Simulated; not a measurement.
# CdO2 (P-3m1): further runs

One crystal, CdO2, is run at these levels: revPBE+D4, BLYP+D3(BJ); tasks: relaxation of cell and atoms.

Program: an electronic-structure code. These are calculated values, not measurements. Logs are shortened: lines on timing, memory, paths and dates and some standing lists are left out, and cuts for length are marked.

## (1) Starting point

The structure is trigonal, space group P-3m1 (No. 164). Conventional cell: a = 3.476 Å, b = 3.476 Å, c = 4.148 Å, α = 90.00°, β = 90.00°, γ = 120.00°. Cd (site symmetry -3m) has 6 O at 2.25 Å as nearest neighbours. O (site symmetry 3m) is surrounded by 3 Cd at 2.25 Å.

The cell comes from a database or a generator and needn't be the stable form of this composition.

## (2) Relaxation of cell and atoms, revPBE+D4

The input, input.yaml:

```yaml
crystal:
  lattice:
    - [3.4762295762, 0.0, 0.0]
    - [-1.7381147881, 3.0105031223, 0.0]
    - [0.0, 0.0, 4.148076]
  atoms:
    - { symbol: Cd, position: [0.0, 0.0, 0.0] }
    - { symbol: O, position: [0.3333333333, 0.6666666667, 0.244219] }
    - { symbol: O, position: [0.6666666667, 0.3333333333, 0.755781] }
hamiltonian:
  xc: revpbe
  pseudopotentials: { kind: paw }
  dispersion: d4
kpoints:
  mp_grid: { grid: [9, 9, 7] }
scf:
  occupations: { method: fermi_dirac, width: 0.05 }
output:
  forces: true
  stress: true
  eigenvalues: true
relax:
  f_tol: 0.01
  max_steps: 40
  cell: { stress_tol: 0.05 }
```

Potentials or basis: built-in PAW.

Started as:

```sh
$ dft run input.yaml --threads 2 --pin off --max-ram 5632MiB --backend cpu --events-out ev --progress --plain --runs-dir out
```

The log of the run:

```text
Warning: RAYON_NUM_THREADS=2 ignored (pool sized by the plan → 2); use --threads N
Engine: dft, aarch64-unknown-linux-gnu
Pseudopotentials: kind: paw
Pseudopotential: Cd, paw, valence charge 20, recommended cutoff 420 eV (normal), Cd.paw
Pseudopotential: O, paw, valence charge 6, recommended cutoff 420 eV (normal), O.paw
Functional definition: revPBE
  parameter kappa = 1.245
  parameter beta = 0.06672455060314922
  exchange = pbe_x(kappa = kappa, mu = beta*pi^2/3)
  correlation = pbe_c(beta = beta)
Crystal: 3 atoms, lattice volume = 43.410 Å³
Basis set: ecut = 420 eV, 823 PW (Γ), exchange–correlation on 48×48×60 points (8 copies of the dense FFT grid, shifted against one another)
Bands: 20, of which v1, the nominal top of the filled ones, is band 16 counted from 1 (15 counted from 0)
Symmetry: 12 space group operations
Space group: P-3m1 (ITA 164), of the structure as read, at distance tolerance 3.5e-5 Å
k-points: 69 of 567
Non-local potential: Cd, projectors of the file, l = 0: 3, l = 1: 2, l = 2: 2, l = 3: 1
Non-local potential: O, projectors of the file, l = 0: 2, l = 1: 2, l = 2: 1
PAW form: soft (Blöchl's): semilocal exchange-correlation on the pseudo side does not see the compensation charge
PAW frozen core: Cd, regenerated for the run's functional, and the local potential with it (the file was generated under x = pbe(κ = 0.804, μ = 0.2195149727645171), c = pbe(β = 0.06672455060314922))
PAW frozen core: O, regenerated for the run's functional, and the local potential with it (the file was generated under x = pbe(κ = 0.804, μ = 0.2195149727645171), c = pbe(β = 0.06672455060314922))
PAW one-centre angular grid: Cd, 590 points (default); XC on 64 Gauss nodes
PAW one-centre angular grid: O, 110 points (default); XC on 64 Gauss nodes
Initial density: superposition of atomic densities (neutral atoms: chi_scale 0, normalization atom), corrected by the library's trained network
Initial wavefunctions: pseudopotential atomic-orbital guess
Functional: x = revpbe(κ = 1.245, μ = 0.2195149727645171), c = pbe(β = 0.06672455060314922)
SCF iter   1: F=—  HF=-9393.709654 eV  |F-HF|=—  |Δ(HF+E_count)|=         —  Δρ=7.73e-3  dr2=1.57e-2  ethr=1.77e-3  ⟨swp⟩=5.9  Hψ=5943  notcnv=0
preconditioner: auto → LDOS  [metal: Δε(μ)=0.008 eV  Ē_g=13.087 eV  σ=0.050 eV  W_gap=0.04  n_scr=20 (ndim 8)  ℏωp=27.6 eV  f_vac=0.105  D(μ)=4.92/eV (n_scr^D=70)  β→1.0]
SCF iter   2: F=—  HF=-9393.708940 eV  |F-HF|=—  |Δ(HF+E_count)|=   7.14e-4  Δρ=5.08e-3  dr2=3.57e-3  ethr=4.90e-5  ⟨swp⟩=2.3  Hψ=3005  notcnv=0
SCF iter   3: F=—  HF=-9393.708419 eV  |F-HF|=—  |Δ(HF+E_count)|=   5.21e-4  Δρ=1.45e-3  dr2=8.07e-4  ethr=1.12e-5  ⟨swp⟩=3.0  Hψ=2730  notcnv=0
SCF iter   4: F=—  HF=-9393.708354 eV  |F-HF|=—  |Δ(HF+E_count)|=   6.43e-5  Δρ=6.37e-4  dr2=2.15e-4  ethr=2.52e-6  ⟨swp⟩=1.0  Hψ=1380  notcnv=0
SCF iter   5: F=—  HF=-9393.708320 eV  |F-HF|=—  |Δ(HF+E_count)|=   3.40e-5  Δρ=3.61e-4  dr2=5.25e-5  ethr=6.73e-7  ⟨swp⟩=2.0  Hψ=1637  notcnv=0
SCF iter   6: F=—  HF=-9393.708352 eV  |F-HF|=—  |Δ(HF+E_count)|=   3.14e-5  Δρ=1.06e-4  dr2=4.37e-6  ethr=1.64e-7  ⟨swp⟩=2.0  Hψ=1725  notcnv=0
SCF iter   7: F=—  HF=-9393.708351 eV  |F-HF|=—  |Δ(HF+E_count)|=   2.17e-7  Δρ=2.45e-5  dr2=1.59e-7  ethr=1.37e-8  ⟨swp⟩=2.0  Hψ=1758  notcnv=0
SCF iter   8: F=-9393.708352 eV  HF=-9393.708352 eV  |F-HF|=3.79e-9  |Δ(HF+E_count)|=   6.84e-8  Δρ=4.49e-6  dr2=1.11e-8  ethr=3.13e-10  ⟨swp⟩=5.0  Hψ=5618  notcnv=0
SCF 1 converged in 8 iterations: F = -9393.708352 eV  dr2 = 1.11e-8
relax step   1: F+E_penalty+E_count = -9393.70835157 eV  Δ(F+E_penalty+E_count) = +0.000e0 eV  max|allowed force component| = 1.252e-2 eV/Å  Δτ_max = 0.0000 Å  P = -7.159 GPa  Ω = 43.410 Å³  (8 SCF iters, dr2 threshold 1.00e-7 eV, accepted)
Crystal: 3 atoms, lattice volume = 39.570 Å³
Basis set: ecut = 420 eV, 793 PW (Γ), exchange–correlation on 48×48×60 points (8 copies of the dense FFT grid, shifted against one another)
Initial density: handed on by an earlier stage of this run
Initial wavefunctions: those handed on with the density
iter 1 solved again at ethr=1.39e-4 eV; its pass at ethr=3.10e-3 eV (dr2=4.43e-2 eV) is discarded
SCF iter   1: F=—  HF=-9393.889837 eV  |F-HF|=—  |Δ(HF+E_count)|=         —  Δρ=1.12e-2  dr2=4.37e-2  ethr=1.39e-4  ⟨swp⟩=1.0  Hψ=7634  notcnv=0
preconditioner: auto → LDOS  [metal: Δε(μ)=0.009 eV  Ē_g=13.488 eV  σ=0.050 eV  W_gap=0.05  n_scr=8 (ndim 8)  ℏωp=28.9 eV  f_vac=0.048  D(μ)=3.30/eV (n_scr^D=40)  β→1.0]
[... 79 lines left out ...]
iter 4 did not close the SCF: its close was put off for the readings that it lacked (scf_convergence_deferred on its scf_iter line)
SCF iter   4: F=-9393.972665 eV  HF=-9393.972665 eV  |F-HF|=1.33e-8  |Δ(HF+E_count)|=   3.00e-7  Δρ=1.18e-5  dr2=3.12e-8  ethr=1.83e-9  ⟨swp⟩=2.1  Hψ=2137  notcnv=0
iter 5 did not close the SCF: its close was put off for the readings that it lacked (scf_convergence_deferred on its scf_iter line)
SCF iter   5: F=-9393.972665 eV  HF=-9393.972665 eV  |F-HF|=1.15e-9  |Δ(HF+E_count)|=   2.34e-8  Δρ=2.60e-6  dr2=1.89e-9  ethr=9.74e-11  ⟨swp⟩=2.0  Hψ=2080  notcnv=0
SCF iter   6: F=-9393.972665 eV  HF=-9393.972665 eV  |F-HF|=2.18e-11  |Δ(HF+E_count)|=   1.75e-9  Δρ=3.13e-7  dr2=1.35e-11  ethr=5.89e-12  ⟨swp⟩=1.0  Hψ=3872  notcnv=0
SCF 8 converged in 6 iterations: F = -9393.972665 eV  dr2 = 1.35e-11
relax step   8: F+E_penalty+E_count = -9393.97266525 eV  Δ(F+E_penalty+E_count) = -1.173e-3 eV  max|allowed force component| = 9.605e-4 eV/Å  Δτ_max = 0.0031 Å  P = +0.003 GPa  Ω = 35.959 Å³  energy of the carried Pulay correction = +8.213e-4 eV  (6 SCF iters, dr2 threshold 3.00e-7 eV, accepted)
Basis set: ecut = 420 eV, 719 PW (Γ), exchange–correlation on 48×48×48 points (8 copies of the dense FFT grid, shifted against one another)
iter 1 solved again at ethr=4.07e-8 eV; its pass at ethr=3.10e-3 eV (dr2=1.30e-5 eV) is discarded
SCF iter   1: F=—  HF=-9393.971689 eV  |F-HF|=—  |Δ(HF+E_count)|=         —  Δρ=6.19e-5  dr2=2.08e-7  ethr=4.07e-8  ⟨swp⟩=3.1  Hψ=9221  notcnv=0
preconditioner: auto → none  [metal: Δε(μ)=0.007 eV  Ē_g=13.696 eV  σ=0.050 eV  W_gap=0.04  n_scr=8 (ndim 8)  ℏωp=30.3 eV  f_vac=0.007  D(μ)=2.80/eV (n_scr^D=28)]
SCF iter   2: F=—  HF=-9393.971696 eV  |F-HF|=—  |Δ(HF+E_count)|=   6.85e-6  Δρ=2.77e-5  dr2=3.24e-8  ethr=6.51e-10  ⟨swp⟩=2.0  Hψ=2218  notcnv=0
SCF iter   3: F=—  HF=-9393.971696 eV  |F-HF|=—  |Δ(HF+E_count)|=   1.49e-7  Δρ=4.63e-6  dr2=1.10e-9  ethr=1.01e-10  ⟨swp⟩=2.0  Hψ=2217  notcnv=0
SCF iter   4: F=—  HF=-9393.971696 eV  |F-HF|=—  |Δ(HF+E_count)|=   5.46e-9  Δρ=7.11e-7  dr2=9.29e-11  ethr=3.44e-12  ⟨swp⟩=2.0  Hψ=2226  notcnv=0
iter 5 did not close the SCF: its close was put off for the readings that it lacked (scf_convergence_deferred on its scf_iter line)
SCF iter   5: F=-9393.971696 eV  HF=-9393.971696 eV  |F-HF|=1.27e-11  |Δ(HF+E_count)|=  3.64e-12  Δρ=1.49e-7  dr2=2.81e-12  ethr=1.00e-12  ⟨swp⟩=2.4  Hψ=1882  notcnv=0
SCF iter   6: F=-9393.971696 eV  HF=-9393.971696 eV  |F-HF|=5.46e-12  |Δ(HF+E_count)|=  1.27e-11  Δρ=2.22e-8  dr2=4.82e-14  ethr=1.00e-12  ⟨swp⟩=3.0  Hψ=5006  notcnv=0
SCF 9 converged in 6 iterations: F = -9393.971696 eV  dr2 = 4.82e-14
relax step   9: F+E_penalty+E_count = -9393.97169646 eV  Δ(F+E_penalty+E_count) = +9.688e-4 eV  max|allowed force component| = 8.572e-4 eV/Å  Δτ_max = 0.0000 Å  P = -0.026 GPa  Ω = 35.959 Å³  stress off target by 2.67e-2 GPa  SCF on the basis re-selected at this cell (its energy is not comparable with the rows above)  (6 SCF iters)
basis re-selected at this cell: Δ(F+E_penalty+E_count) = +9.688e-4 eV, ΔP = -0.028 GPa vs the last step (what re-selecting the basis moved, of the pressure what is left beyond the Pulay correction that the steps carried, after the strain that the cell walked since its last selection, with what the two solves' SCF thresholds leave and, on support functions, any second-order correction that the steps lacked; it is no measure of the basis error at this ecutwfc). The dense FFT grid was sized anew with the basis: this SCF ran on 24×24×24 points, the steps before it on 24×24×25, so part of this shift can come from that change (see relax.cell in the input reference). This SCF's stress stands 2.67e-2 GPa from its target on what of the cell is left free (relax.cell.stress_tol is 5.00e-2 GPa) and its largest allowed force component is 8.57e-4 eV/Å (relax.f_tol is 1.00e-2 eV/Å): within both
SCF converged after 6 iterations
Free energy (F): -9393.971696 eV
Harris-Foulkes:  -9393.971696 eV  (|F-HF|=5.46e-12)
Internal energy: -9393.947736 eV  (E = F + TS)
E sigma→0 (E₀):  -9393.959716 eV
Entropy (-TS):   -0.023961 eV (-7.987 meV/atom)
Fermi energy:    9.578984 eV
--- Per-component energies (eV) ---
  E_band       = -421.933848
  E_kinetic    = 847.153546
  E_local      = -3642.195553  (includes V_loc(G=0)·N_el)
  E_nonlocal   = 129.567227
  E_hartree    = 1628.550874
  E_xc         = -322.546318
  E_vxc        = -406.829405  (∫ρ·V_xc dr)
  E_paw        = -4404.539208  (= ΣΔE_a)
  E_vpaw       = -606.735916  (= ΣTr[D̂ρ^β])
  E_aug_tail   = 0.004506  (compensation charges beyond the density's cutoff)
  E_ewald      = -3628.405059
  E_disp       = -1.426323  (pairwise vdW)
  E_core_change = -0.111428  (= ΣΔE_core)
  E_smearing   = -0.023961  (= −TS)
  E_closure    = 0.000000  (closes the sum)
  Σ components = -9393.971696   (vs F -9393.971696, Δ=0.00e0)
--- Forces (eV/Å), atoms counted from 1 ---
  atom   1  Cd     0.00000000     0.00000000     0.00000000
  atom   2  O      0.00000000     0.00000000    -0.00085719
  atom   3  O     -0.00000000    -0.00000000     0.00085719
  max |Σ_I F_I| component: 4.63e-18 eV/Å
--- Stress (GPa, compression-positive) ---
       -0.026683       0.000000      -0.000000
        0.000000      -0.026683       0.000000
       -0.000000      -0.000000      -0.023259
  P = ⅓ Tr σ = -0.0255 GPa (-0.255 kbar)
--- Band table (eV; the first three rows and the last of 69) ---
  k-point 0: bands = ["-91.1567", "-52.2320", "-52.2159", "-52.2159", "-8.5517", "-6.2891", "1.9555", "1.9555", "2.1705", "3.0890", "3.0890", "7.1518", "8.5191", "8.5191", "9.0448", "9.0448", "9.5718", "13.0246", "18.9484", "23.5059"]
  k-point 1: bands = ["-91.1567", "-52.2324", "-52.2158", "-52.2158", "-8.4506", "-6.4127", "1.9696", "1.9696", "2.2778", "3.0713", "3.0713", "7.1184", "8.2930", "8.2930", "9.1394", "9.2972", "9.2972", "13.5416", "18.8933", "23.5419"]
  k-point 2: bands = ["-91.1566", "-52.2335", "-52.2158", "-52.2158", "-8.1628", "-6.7507", "1.9998", "1.9998", "2.5368", "3.0346", "3.0346", "7.0813", "7.9985", "7.9985", "8.3162", "9.6482", "9.6482", "14.6525", "18.4087", "23.6720"]
  k-point 68: bands = ["-91.1561", "-52.2330", "-52.2226", "-52.2226", "-7.2486", "-7.2486", "2.5085", "2.5085", "3.1461", "3.1461", "3.1872", "5.9985", "6.3561", "6.3561", "6.9142", "10.1023", "10.1023", "18.0200", "19.1429", "21.5573"]
--- Relaxed structure (7 steps of the walk, 7 accepted, 2 SCFs on fresh bases) ---
  F+E_penalty+E_count = -9393.97169646 eV   max|allowed force component| = 8.572e-4 eV/Å   (the final SCF, on the basis selected at the relaxed cell)
  cell:  # Å, volume = 35.9587 Å³
    - [3.4010898106332936, 5.238619847938749e-34, -4.02065312175287e-17]
    - [-1.7005449053166468, 2.9454301765608375, 2.0103265608764346e-17]
    - [-4.7977195847663317e-17, -9.092481709455214e-34, 3.589527687438661]
  atoms:
    - { symbol: Cd, position: [3.4693390214072783e-35, -1.799260040090049e-34, 5.575993869533112e-19] }
    - { symbol: O, position: [0.3333333333333334, 0.6666666666666669, 0.2836190246287422] }
    - { symbol: O, position: [0.6666666666666667, 0.3333333333333334, 0.7163809753712579] }
```

It took 17 s on 2 threads of Arm Neoverse V1, shared host; peak memory 0.37 GiB.

Results:

```
Free energy                            : -9393.9717 eV
Relaxed volume                         : 11.99 Å³/atom
Relaxed cell                           : a = 3.401 Å, b = 3.401 Å, c = 3.590 Å, α = 90.00°, β = 90.00°, γ = 120.00°
Space group after relaxing (to 0.05 Å) : P-3m1 (No. 164)
Energy gained by relaxing              : 87.8 meV/atom
Ionic steps                            : 9
Pressure after relaxing                : 0.0 GPa
Band gap on the k mesh                 : none (metal or under the smearing width)
```

Step by step:
| step | energy change (eV) | largest force (eV/Å) | volume (Å³) |
| --- | --- | --- | --- |
| 1 | 0.0000 | 0.0125 | 43.41 |
| 2 | -0.1709 | 0.1469 | 39.57 |
| 3 | -0.2567 | 0.0396 | 36.95 |
| 4 | -0.2717 | 0.0409 | 35.54 |
| 5 | -0.2723 | 0.0187 | 36.18 |
| 6 | -0.2725 | 0.0014 | 36.17 |
| 7 | -0.2631 | 0.0007 | 36.17 |
| 8 | -0.2643 | 0.0010 | 35.96 |
| 9 | -0.2633 | 0.0009 | 35.96 |

Final structure:
```cif
data_structure
_symmetry_space_group_name_H-M 'P 1'
_symmetry_Int_Tables_number 1
_cell_length_a 3.4011
_cell_length_b 3.4011
_cell_length_c 3.5895
_cell_angle_alpha 90.000
_cell_angle_beta 90.000
_cell_angle_gamma 120.000
_cell_volume 35.96
loop_
_atom_site_label
_atom_site_type_symbol
_atom_site_fract_x
_atom_site_fract_y
_atom_site_fract_z
_atom_site_occupancy
Cd1 Cd 0.00000 0.00000 0.00000 1
O1 O 0.33333 0.66667 0.28362 1
O2 O 0.66667 0.33333 0.71638 1
```

Caveat: the volume moved by over 15 %; the plane-wave basis is chosen anew once the cell has moved, so the energies of steps on either side of that aren't comparable; the pressure holds a Pulay correction of +0.6 GPa for the finite cutoff; pairwise dispersion overbinds metals, which lowers pressure and volume; the PAW data sets come from PBE, with cores solved anew for the run's functional, which leaves a small shift of forces and pressure.

## (3) Relaxation of cell and atoms, BLYP+D3(BJ)

Edit input.yaml of step 2 so:

```diff
@@ -10,5 +10,5 @@
 hamiltonian:
-  xc: revpbe
+  xc: blyp
   pseudopotentials: { kind: paw }
-  dispersion: d4
+  dispersion: d3bj
 kpoints:
```

Potentials or basis: built-in PAW.

Started as:

```sh
$ dft run input.yaml --threads 2 --pin off --max-ram 5632MiB --backend cpu --events-out ev --progress --plain --runs-dir out
```

The log of the run:

```text
Warning: RAYON_NUM_THREADS=2 ignored (pool sized by the plan → 2); use --threads N
[... 4 set-up lines as earlier in the session ...]
Functional definition: BLYP
  parameter beta = 0.0042
  parameter a = 0.04918
  parameter b = 0.132
  parameter c = 0.2533
  parameter d = 0.349
  exchange = b88_x(beta = beta)
  correlation = lyp_c(a = a, b = b, c = c, d = d)
Crystal: 3 atoms, lattice volume = 43.410 Å³
Basis set: ecut = 420 eV, 823 PW (Γ), exchange–correlation on 48×48×60 points (8 copies of the dense FFT grid, shifted against one another)
Bands: 20, of which v1, the nominal top of the filled ones, is band 16 counted from 1 (15 counted from 0)
[... 2 set-up lines as earlier in the session ...]
k-points: 69 of 567
[... 3 set-up lines as earlier in the session ...]
[... 144 lines left out ...]
  E_xc         = -318.331188
  E_vxc        = -400.988823  (∫ρ·V_xc dr)
  E_paw        = -4419.913791  (= ΣΔE_a)
  E_vpaw       = -605.524405  (= ΣTr[D̂ρ^β])
  E_aug_tail   = 0.004632  (compensation charges beyond the density's cutoff)
  E_ewald      = -3594.850983
  E_disp       = -1.298546  (pairwise vdW)
  E_core_change = 0.086008  (= ΣΔE_core)
  E_smearing   = -0.024941  (= −TS)
  E_closure    = 0.000000  (closes the sum)
  Σ components = -9405.006841   (vs F -9405.006841, Δ=0.00e0)
--- Forces (eV/Å), atoms counted from 1 ---
  atom   1  Cd     0.00000000     0.00000000     0.00000000
  atom   2  O     -0.00000000    -0.00000000     0.00001591
  atom   3  O      0.00000000     0.00000000    -0.00001591
  max |Σ_I F_I| component: 1.16e-18 eV/Å
--- Stress (GPa, compression-positive) ---
       -0.001063       0.000000       0.000000
        0.000000      -0.001063       0.000000
        0.000000       0.000000      -0.006503
  P = ⅓ Tr σ = -0.0029 GPa (-0.029 kbar)
--- Band table (eV; the first three rows and the last of 69) ---
  k-point 0: bands = ["-91.3503", "-52.4058", "-52.3974", "-52.3974", "-8.4898", "-6.3439", "1.8265", "1.8265", "2.0335", "2.8856", "2.8856", "6.9265", "8.3134", "8.3134", "8.8145", "8.8145", "9.3248", "12.7089", "18.7071", "23.1601"]
  k-point 1: bands = ["-91.3503", "-52.4062", "-52.3974", "-52.3974", "-8.3939", "-6.4615", "1.8390", "1.8390", "2.1323", "2.8701", "2.8701", "6.9033", "8.0980", "8.0980", "8.9139", "9.0529", "9.0529", "13.2025", "18.6023", "23.1921"]
  k-point 2: bands = ["-91.3502", "-52.4070", "-52.3974", "-52.3974", "-8.1209", "-6.7827", "1.8659", "1.8659", "2.3698", "2.8379", "2.8379", "6.8902", "7.8194", "7.8194", "8.1290", "9.3839", "9.3839", "14.2684", "18.0460", "23.3042"]
  k-point 68: bands = ["-91.3498", "-52.4065", "-52.4037", "-52.4037", "-7.2477", "-7.2477", "2.3623", "2.3623", "2.9473", "2.9473", "2.9830", "5.8644", "6.2229", "6.2229", "6.7342", "9.8185", "9.8185", "17.4845", "18.8622", "21.1984"]
--- Relaxed structure (8 steps of the walk, 8 accepted, 3 SCFs on fresh bases) ---
  F+E_penalty+E_count = -9405.00684081 eV   max|allowed force component| = 1.591e-5 eV/Å   (the final SCF, on the basis selected at the relaxed cell)
  cell:  # Å, volume = 36.8314 Å³
    - [3.4165743148328342, -5.206932646917244e-33, -3.571957865160349e-17]
    - [-1.7082871574164171, 2.9588401505626467, 1.785978932580173e-17]
    - [-4.2623055724261734e-17, -3.0005189641202206e-32, 3.6433892234012455]
  atoms:
    - { symbol: Cd, position: [-1.839140543395056e-34, 1.9991778223222783e-35, 6.969992336916388e-20] }
    - { symbol: O, position: [0.3333333333333334, 0.6666666666666669, 0.2828024125193081] }
    - { symbol: O, position: [0.6666666666666667, 0.3333333333333334, 0.7171975874806918] }
```

Wall time 18 s (2 threads of Arm Neoverse V1, shared host); peak memory 0.37 GiB.

What came out:

- Free energy: -9405.0068 eV
- Relaxed volume: 12.28 Å³/atom
- Relaxed cell: a = 3.417 Å, b = 3.417 Å, c = 3.643 Å, α = 90.00°, β = 90.00°, γ = 120.00°
- Space group after relaxing (to 0.05 Å): P-3m1 (No. 164)
- Energy gained by relaxing: 74.9 meV/atom
- Ionic steps: 11
- Pressure after relaxing: 0.0 GPa
- Band gap on the k mesh: none (metal or under the smearing width)

The path:
| step | energy change (eV) | largest force (eV/Å) | volume (Å³) |
| --- | --- | --- | --- |
| 1 | 0.0000 | 0.1205 | 43.41 |
| 2 | -0.1566 | 0.1793 | 39.86 |
| 3 | -0.2292 | 0.0210 | 37.43 |
| 4 | -0.2367 | 0.0033 | 36.91 |
| 5 | -0.2360 | 0.0036 | 37.14 |
| 6 | -0.2239 | 0.0035 | 37.14 |
| 7 | -0.2261 | 0.0029 | 36.83 |
| 8 | -0.2260 | 0.0002 | 36.85 |
| 9 | -0.2246 | 0.0002 | 36.85 |
| 10 | -0.2247 | 0.0001 | 36.83 |
| 11 | -0.2246 | 0.0000 | 36.83 |

Final structure:
```
CELL_PARAMETERS angstrom
3.41657 0.00000 0.00000
-1.70829 2.95884 0.00000
0.00000 0.00000 3.64339
ATOMIC_POSITIONS crystal
Cd 0.00000 0.00000 0.00000
O 0.33333 0.66667 0.28280
O 0.66667 0.33333 0.71720
```

Caveat: the volume moved by over 15 %; the plane-wave basis is chosen anew once the cell has moved, so the energies of steps on either side of that aren't comparable; the pressure holds a Pulay correction of +0.8 GPa for the finite cutoff; pairwise dispersion overbinds metals, which lowers pressure and volume; the PAW data sets come from PBE, with cores solved anew for the run's functional, which leaves a small shift of forces and pressure.
